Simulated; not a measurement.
## ReW3: what symmetry allows forces and stress to be

```xyz
4
Lattice="1.6177 -2.2205 0.0000 1.6177 2.2205 0.0000 0.0000 0.0000 9.0980" Properties=species:S:1:pos:R:3 pbc="T T T"
Re    0.0000    0.0000    0.0000
W     1.6177    0.0000    7.0450
W     0.0000    0.0000    4.5490
W     1.6177    0.0000    2.0530
```

Theory: DFT PBE, scalar-relativistic, plane waves, PAW.

Settings: cutoff 420 eV, Γ-centred mesh 16×16×6 on the computed 4-atom cell, Gaussian smearing of 0.10 eV; no spin polarisation.

This distorted cell has space group Cmmm, with 8 operations.

Q: Without a calculation: in which directions can each atom feel a force?

A: A force must be left unchanged by every operation that keeps its atom in place, so it lies in the space that those operations leave fixed. Atoms that the group maps onto each other feel forces of one size.
| atom | site symmetry | operations at the site | equivalent to atom | allowed force (Cartesian) |
| --- | --- | --- | --- | --- |
| Re1 | mmm | 8 | 1 | none |
| W2 | mm2 | 4 | 2 | along (0.00, 0.00, 1.00) |
| W3 | mmm | 8 | 3 | none |
| W4 | mm2 | 4 | 2 | along (0.00, 0.00, 1.00) |

That leaves 1 independent force component of 12. A relaxation in this cell that keeps the symmetry moves the atoms in these directions alone.

Q: And the stress tensor?

A: It must be invariant under the point group, which leaves 3 independent components: yz, xz, xy vanish.

Q: Do the computed values obey this?

A: Yes. Forces (eV/Å):
```
Re1  0.000  0.000  0.000
W2   0.000  0.000 -3.027
W3   0.000  0.000  0.000
W4   0.000  0.000  3.027
```

Stress (GPa, compression positive, xx yy zz yz xz xy): -4.48 -1.15 -2.84 0.00 0.00 0.00. The program imposes the same operations on density, forces and stress, so this confirms the analysis and is no independent test of the calculation.

Spin–orbit coupling is left out, which can shift energies with elements as heavy as these.

Time and hardware: the PBE single point behind this (4 atoms in its input) needed 39 s of wall time on one thread (processor not recorded). Command: `dft run input.yaml --threads 1 --pin off --max-ram 1331MiB --backend cpu --events-out ev --progress --plain --runs-dir out`. The program was a development build.
